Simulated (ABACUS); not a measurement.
**GeAs under changes of volume**

One of the cells (21.107 Å³/atom); the others are scaled copies at fixed shape and fractional positions:

```xyz
2
Lattice="-1.8666 1.8666 3.0290 1.8666 -1.8666 3.0290 1.8666 1.8666 -3.0290" Properties=species:S:1:pos:R:3 pbc="T T T"
As    0.0000    0.0000    2.5198
Ge    0.0000    0.0000    6.0463
```

Measurements of this composition are mostly on another form, of space group No. 12.

| Item | Value |
| --- | --- |
| Program | ABACUS 3.10.1 |
| Functional | PBE |
| Potentials or basis | PseudoDojo NC SR 0.4.1 PBE standard |
| Cutoff | 1361 eV |
| Density cutoff | 5442 eV |
| Basis | DZP LCAO (the cutoffs set its grid) |
| k mesh | 10 × 10 × 10 |
| Occupations | fermi-dirac, width 0.05 eV |
| Spin | no spin polarisation |

```tsv
volume (Å³/atom)	energy over the lowest point (meV/atom)	pressure (GPa)	largest force (eV/Å)
19.841	25.32	5.9	0.250
20.263	12.29	4.0	0.190
20.685	4.03	2.3	0.133
21.107	?	?	?
21.530	0.00	-0.6	0.031
21.952	3.35	-1.8	0.015
22.374	9.71	-2.9	0.059
```

Problem. What does the run at 21.107 Å³/atom give?

Solution. Energy over the lowest point 0.14 meV/atom; pressure 0.8 GPa; largest force 0.080 eV/Å.

Worked out: A Birch-Murnaghan fit of order 3 (a polynomial in V^(-2/3)) to the other rows has its minimum at 21.33 Å³/atom with B0 = V·E''(V) = 69 GPa and B' = 4.7 at fixed shape and positions, which overstates the stiffness. It gives 0.11 meV/atom at 21.107 Å³/atom, against the run's 0.14, and -dE/dV = 0.7 GPa, against 0.8.

Energies are extrapolated to zero smearing.

Caveats: the atomic orbitals were generated for these runs and aren't a published set; the basis of atomic orbitals isn't converged, which shifts pressures, moduli and gaps.

Run times: 7 timed runs behind this (PBE equation of state; inputs of 2 atoms) took 6.9 to 11 s of wall time each (median 8.9 s), on 4 MPI ranks of Intel Xeon Platinum 8375C (Ice Lake). Launch command: `OMP_NUM_THREADS=1 mpirun -np 4 abacus > log`. The hosts were shared, so the times are rough.
